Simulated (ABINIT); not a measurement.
AlP:

```
CELL_PARAMETERS angstrom
0.00000 2.72550 2.72550
2.72550 0.00000 2.72550
2.72550 2.72550 0.00000
ATOMIC_POSITIONS crystal
P 0.75000 0.75000 0.75000
Al 0.00000 0.00000 0.00000
```

Base run:

- Program: ABINIT 10.8.3 (patched build)
- Functional: PBEsol
- Potentials or basis: JTH PAW PBE v2.0
- Cutoff: 544 eV
- k mesh: 8 × 8 × 8
- Occupations: fermi-dirac, width 0.05 eV
- Spin: no spin polarisation

Its results: band gap on the k mesh 1.42 eV, indirect (least direct gap 3.23 eV); pressure 1.2 GPa.

**Question.** The run is repeated on the same cell with these changes: functional from PBEsol to LDA; potentials or basis from JTH PAW PBE v2.0 to JTH PAW LDA v2.0. What comes out?

**Answer.** Band gap on the k mesh 1.44 eV, indirect (least direct gap 3.14 eV); pressure -0.9 GPa.

Caveats: the PAW data sets were made with another functional, which shifts forces and pressure a little (some runs).

Wall time of the runs with 2 atoms in the input: LDA band structure, 26 s; PBEsol band structure, 32 s. They ran on one thread of Arm Neoverse V1. Launch command: `abinit run.abi > log 2>&1`. This isn't a like-for-like benchmark. The hosts were shared, so the times are rough.
